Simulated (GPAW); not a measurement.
# ZrSe3 (P2_1/m) in GPAW: single point with LDA

Aim: the single point of ZrSe3 with LDA.

Program: GPAW 26.7.0. These are calculated values, not measurements. Logs are shortened: lines on timing, memory, paths and dates and some standing lists are left out, and cuts for length are marked. The log counts tension as positive stress, the text compression.

### Step 1. The structure

It takes space group P2_1/m (No. 11, monoclinic). Conventional cell: a = 5.411 Å, b = 3.749 Å, c = 9.444 Å, α = 90.00°, β = 97.48°, γ = 90.00°. Zr (site symmetry m) has 8 Se at 2.72 to 2.87 Å as nearest neighbours. Se (site symmetry m) has 1 Se at 2.34 Å as nearest neighbours. Se (site symmetry m) is surrounded by 1 Se at 2.34 Å. Se (site symmetry m) is surrounded by 4 Zr at 2.72 to 2.87 Å.

### Step 2. Single point, LDA

The input, run.py:

```python
from ase import Atoms
from ase.dft.bandgap import bandgap
from ase.io import write
from ase.units import GPa
from gpaw import GPAW, PW

atoms = Atoms(['Zr', 'Zr', 'Se', 'Se', 'Se', 'Se', 'Se', 'Se'],
              cell=[[5.4109, 0.0, 0.0],
                    [0.0, 3.7488, 0.0],
                    [-1.2294209091, 0.0, 9.3636349901]],
              scaled_positions=[[0.715, 0.75, 0.344],
                                [0.285, 0.25, 0.656],
                                [0.112, 0.75, 0.831],
                                [0.888, 0.25, 0.169],
                                [0.544, 0.75, 0.826],
                                [0.456, 0.25, 0.174],
                                [0.238, 0.75, 0.446],
                                [0.762, 0.25, 0.554]],
              pbc=True)

calc = GPAW(mode=PW(450),
            xc='LDA',
            kpts={'size': (4, 5, 2), 'gamma': True},
            occupations={'name': 'fermi-dirac', 'width': 0.05},
            nbands=53,
            maxiter=120,
            txt='gpaw.txt')
atoms.calc = calc
energy = atoms.get_potential_energy()
forces = atoms.get_forces()
stress = atoms.get_stress()
calc.write('gs.gpw')
write('result.traj', atoms)
print(f'Energy: {energy:.6f} eV')
print('Forces (eV/A):')
print(forces.round(4))
print('Stress (GPa):', (stress / GPa).round(3))
print('Fermi level:', round(calc.get_fermi_level(), 4), 'eV')
print(f'Gap: {bandgap(calc)[0]:.4f} eV, direct: {bandgap(calc, direct=True)[0]:.4f} eV')
```

Potentials or basis: the program's PAW data sets (release 1.2.1) made for this functional, pw.

On the command line:

```console
$ OMP_NUM_THREADS=1 python run.py
```

gpaw.txt:

```text
__  _  _
 | _ |_)|_||  |
 |__||  | ||/\| - 26.7.0

Input parameters:
  mode=PW(ecut=450.00000000000006),
  kpts=MonkhorstPack(size=(4, 5, 2), gamma=True),
  maxiter=120,
  nbands=53,
  occupations=Occupations(name='fermi-dirac', width=0.05),
  xc=XC(name='LDA')

Diagonalizing LCAO Hamiltonian
Converting LCAO to pw mode

         Se   Se

          Zr
                 Se
           Se
                  Zr

              Se   Se

Atoms  # Å, Bohr magnetons
|   | symbol |         x |        y |        z |    initial magnetic moments |
|---|--------|-----------|----------|----------|-----------------------------|
| 0 |     Zr |  3.445873 | 2.811600 | 3.221090 | ( 0.0000,  0.0000,  0.0000) |
| 1 |     Zr |  0.735606 | 0.937200 | 6.142545 | ( 0.0000,  0.0000,  0.0000) |
| 2 |     Se | -0.415628 | 2.811600 | 7.781181 | ( 0.0000,  0.0000,  0.0000) |
| 3 |     Se |  4.597107 | 0.937200 | 1.582454 | ( 0.0000,  0.0000,  0.0000) |
| 4 |     Se |  1.928028 | 2.811600 | 7.734363 | ( 0.0000,  0.0000,  0.0000) |
| 5 |     Se |  2.253451 | 0.937200 | 1.629272 | ( 0.0000,  0.0000,  0.0000) |
| 6 |     Se |  0.739472 | 2.811600 | 4.176181 | ( 0.0000,  0.0000,  0.0000) |
| 7 |     Se |  3.442007 | 0.937200 | 5.187454 | ( 0.0000,  0.0000,  0.0000) |

Unit cell  # Å
| periodic |         x |        y |        z |  lengths |    angles |
|----------|-----------|----------|----------|----------|-----------|
|      yes |  5.410900 | 0.000000 | 0.000000 | 5.410900 | 90.000000 |
|      yes |  0.000000 | 3.748800 | 0.000000 | 3.748800 | 97.480000 |
|      yes | -1.229421 | 0.000000 | 9.363635 | 9.444000 | 90.000000 |

Number of symmetries: 2
Symmetry operations  # r_c * U_cc + t_c -> r_c
|   | kind |            matrix            |
|---|------|------------------------------|
| 0 |  E   |  1, 0, 0,  0, 1, 0,  0, 0, 1 |
| 1 |  i   | -1, 0, 0,  0,-1, 0,  0, 0,-1 |

BZ-sampling:
  Number of BZ points: 40
  Number of IBZ points: 22

  Monkhorst-Pack size: [4, 5, 2]
  Monkhorst-Pack shift: [0.125, 0.0, 0.25]

K-points  # in reciprocal-cell coordinates
|     |                                coordinates |     weight |
|-----|--------------------------------------------|------------|
|   0 | (  0.00000000,   0.00000000,   0.00000000) | 0.02500000 |
|   1 | (  0.00000000,   0.00000000,   0.50000000) | 0.02500000 |
|   2 | (  0.00000000,   0.20000000,   0.00000000) | 0.05000000 |
|   3 | (  0.00000000,   0.20000000,   0.50000000) | 0.05000000 |
|   4 | (  0.00000000,   0.40000000,   0.00000000) | 0.05000000 |
|   5 | (  0.00000000,   0.40000000,   0.50000000) | 0.05000000 |
|   6 | (  0.25000000,  -0.40000000,   0.00000000) | 0.05000000 |
|   7 | (  0.25000000,  -0.40000000,   0.50000000) | 0.05000000 |
|   8 | (  0.25000000,  -0.20000000,   0.00000000) | 0.05000000 |
|   9 | (  0.25000000,  -0.20000000,   0.50000000) | 0.05000000 |
| ... |                                            |            |
|  21 | (  0.50000000,   0.40000000,   0.50000000) | 0.05000000 |

Plane wave coefficients: 4142
Cutoff: 450.00000000000006 eV

Spin-components: 1 (collinear spins)
Bands:           53
Projectors:      42
Spin-degeneracy: 2
Datatype:        complex128

Parallelization:
  kpt:    1
  domain: 1
  band:   1

Density:
  Valence electrons: 60.0
  Components: 1
  Grid points: [27 20 48]
  Charge: 0.0  # |e|

Potential:
  Grid points: [27 20 48]

species:
  Zr:
    name:    Zirconium
    Z:       40.0
    valence: 12
    core:    28
    charge:  0.0  # [|e|]
    compensation charges:
      type: gauss
      rc: 0.40  # [Å]
      lmax: 2
    cutoffs:
      filter: 2.39  # [Å]
      core: 1.59  # [Å]
    projectors
    | kind |    occ | energy [eV] | rcut [Å] |
    |------|--------|-------------|----------|
    |   4s |  2.000 |     -54.491 |    1.323 |
    |   5s |  2.000 |      -4.587 |    1.323 |
    |   4p |  6.000 |     -32.510 |    1.334 |
    |   5p |  0.000 |      -1.548 |    1.334 |
    |   4d |  2.000 |      -3.736 |    1.244 |
    |    d |        |      23.475 |    1.244 |

    Using partial waves for Zr as LCAO basis

  Se:
    name:    Selenium
    Z:       34.0
    valence: 6
    core:    28
    charge:  0.0  # [|e|]
    compensation charges:
      type: gauss
      rc: 0.27  # [Å]
      lmax: 2
    cutoffs:
      filter: 1.77  # [Å]
      core: 2.67  # [Å]
    projectors
    | kind |    occ | energy [eV] | rcut [Å] |
    |------|--------|-------------|----------|
    |   4s |  2.000 |     -17.472 |    0.847 |
    |   4p |  4.000 |      -6.656 |    1.005 |
    |    s |        |       9.739 |    0.847 |
    |    p |        |      20.555 |    1.005 |
    |    d |        |       0.000 |    0.847 |

    Using partial waves for Se as LCAO basis

Reference energy: -591676.167234  # eV

eigensolver:
  PPCG
  Converge bands: occupied
  niter=2

density mixing:
  MSR1-Mixer
  Pratt-step length: 0.05
  Maximum mixing coefficient: 0.75
  Old densities: 10
  SVD Regularization: 0.005
  Good broyden scale: 1.0
  Trust region scale: 1.0
  Backstep threshold: 4.0
  History deletion threshold: 6.0
  Fourier metric: weight=20.0, sigma=0.015

occupation numbers:
  Fermi-Dirac:
    width: 0.0500  # eV

poisson solver:
  ecut: 3600.0000000000005  # eV

xc functional:
  name: None

convergence criteria:
- Maximum [total energy] change in last 3 cyles: 0.0005 eV / valence electron
- Maximum integral of absolute [dens]ity change: 0.0001 electrons / valence electron
- Maximum integral of absolute [eigenst]ate change: 4e-08 eV^2 / valence electron
maximum number of iterations: 120

SCF iterations
|iter     | |      energy | eigst |  dens |
|---------|-|-------------|-------|-------|
|iter:   1| |  -50.787043 | +0.12 |       |
|iter:   2| |  -50.737306 | -1.53 | -1.15 |
|iter:   3| |  -52.229834 | -1.19 | -1.19 |
|iter:   4| |  -50.133528 | -1.29 | -1.13 |
|iter:   5| |  -49.991233 | -2.43 | -1.54 |
|iter:   6| |  -49.980869 | -3.13 | -1.90 |
|iter:   7| |  -49.977887c| -3.82 | -2.47 |
|iter:   8| |  -49.977547c| -4.76 | -2.98 |
|iter:   9| |  -49.977522c| -5.94 | -3.43 |
|iter:  10| |  -49.977523c| -6.78 | -4.08c|
|iter:  11| |  -49.977524c| -7.57c| -4.51c|

Converged in 11 steps
Energy contributions relative to reference atoms: (reference = -591676.167234)

Energy contributions:
  Kinetic:          54.033217
  Coulomb:         -56.341377
  Zero:              0.366667
  External:          0.000000
  Xc:              -48.034381
  Entropy:          -0.003302
  Spinorbit:         0.000000
  ----------------------------
  Free energy:     -49.979175
  Extrapolated:    -49.977524

dipole moment: (0.000095, 0.000085, 0.000213)  # |e|*Ang

Fermi level: 6.243
Eigenvalues  # (at kpt = [0.000, 0.000, 0.000])
| band index |      eig [eV] | occ [0-2] |
|------------|---------------|-----------|
|          0 |       -42.824 |     2.000 |
|        ... |               |           |
|         22 |         4.132 |     2.000 |
|         23 |         5.023 |     2.000 |
|         24 |         5.280 |     2.000 |
|         25 |         5.418 |     2.000 |
|         26 |         5.430 |     2.000 |
|         27 |         5.538 |     2.000 |
[... 8 lines left out ...]
|         36 |         9.611 |     0.000 |
|         37 |         9.647 |     0.000 |
|        ... |               |           |
|         52 |        16.118 |     0.000 |

Gap: 0.302 eV
Transition (v -> c):
  (s=0, k=0, n=29, [0.00, 0.00, 0.00]) -> (s=0, k=18, n=30, [0.50, 0.20, 0.00])
Direct/indirect transitions are different
Direct gap: 0.582 eV
Transition at: (s=0, k=1, n=29, [0.00, 0.00, 0.50])

Forces  # eV/Ang
|        x |        y |        z |
|----------|----------|----------|
| -0.01021 | -0.00000 | -0.14213 |  # Zr   0
|  0.01021 |  0.00000 |  0.14213 |  # Zr   1
| -0.14718 |  0.00000 | -0.19033 |  # Se   2
|  0.14718 | -0.00000 |  0.19033 |  # Se   3
|  0.13068 | -0.00000 | -0.19329 |  # Se   4
| -0.13068 |  0.00000 |  0.19329 |  # Se   5
| -0.02735 | -0.00000 | -0.06021 |  # Se   6
|  0.02735 |  0.00000 |  0.06021 |  # Se   7

Stress tensor  # eV/Ang^3
|        x |        y |        z |
|----------|----------|----------|
| 0.016665 | 0.000000 | 0.000082 |
| 0.000000 | 0.020542 | 0.000000 |
| 0.000082 | 0.000000 | 0.017384 |

# Writing to gs.gpw (mode='')
```

Wall time 84 s (1 thread of Arm Neoverse V2, shared host); peak memory 0.28 GiB.

Results:

* Free energy: -49.9792 eV
* Pressure: -2.9 GPa
* Largest force: 0.241 eV/Å
* Band gap on the k mesh: 0.30 eV, indirect (least direct gap 0.58 eV)

Forces in eV/Å, atoms in the order of the input:
```
Zr  -0.010  0.000 -0.142
Zr   0.010  0.000  0.142
Se  -0.147  0.000 -0.190
Se   0.147  0.000  0.190
Se   0.131  0.000 -0.193
Se  -0.131  0.000  0.193
Se  -0.027  0.000 -0.060
Se   0.027  0.000  0.060
```

Levels at points of the mesh, in eV from the valence-band top:
```tsv
k point	band 26	band 27	band 28	band 29	band 30	band 31	band 32	band 33	band 34	band 35
(0.00, 0.00, 0.00)	-0.69	-0.68	-0.57	-0.12	0.00	0.64	1.01	2.64	2.83	3.04
(0.00, 0.00, 0.50)	-0.73	-0.68	-0.59	-0.15	-0.10	0.49	1.18	2.65	2.80	3.06
(0.50, 0.00, 0.00)	-1.66	-0.98	-0.56	-0.37	-0.29	0.31	0.65	1.12	1.21	2.05
(0.50, 0.00, 0.50)	-1.60	-1.48	-0.89	-0.44	-0.41	0.32	0.54	1.14	1.23	2.10
```

Caveat: the cutoff is short for stress and forces, so pressures can be off by a GPa or more; an odd mesh through Γ misses points on the zone boundary, where band edges often lie. LDA gaps usually lie below the measured ones, often by a third to a half.
